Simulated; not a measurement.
Relativistic treatment of ZnPt

```yaml
crystal:
  lattice:
    - [2.86400, 0.00000, 0.00000]
    - [0.00000, 2.86400, 0.00000]
    - [0.00000, 0.00000, 3.51000]
  atoms:
    - { symbol: Zn, position: [0.50000, 0.50000, 0.50000] }
    - { symbol: Pt, position: [0.00000, 0.00000, 0.00000] }
```

Atoms are numbered in the order listed.

The cell is COD entry 1522602, as deposited and not checked against the literature; nothing was relaxed.

One fixed cell is solved with PBE by PAW with the default files under different relativistic treatments. Pressure is positive in compression.

Numerical set-up: a Γ-centred 11×11×9 k mesh, Fermi–Dirac smearing of 0.05 eV, cutoff 420 eV, no spin polarisation.

```tsv
setting	P (GPa)	lowest level at Γ above −25 eV, from the valence-band top or, without a gap, the Fermi level (eV)
scalar-relativistic	?	-10.30
with spin–orbit coupling	?	-10.35
```

Question: Give the missing entry: row "with spin–orbit coupling", column "P (GPa)".

Answer: 2.30.

Question: Fill in "P (GPa)" for the row "scalar-relativistic".

Answer: 2.49.

Of two timed runs behind this (inputs of 2 atoms), the shorter took 21 s of wall time and the longer 44 s, on one thread of Arm Neoverse V1 (where recorded). Some hosts were shared, so the times are rough. The program was a development build.
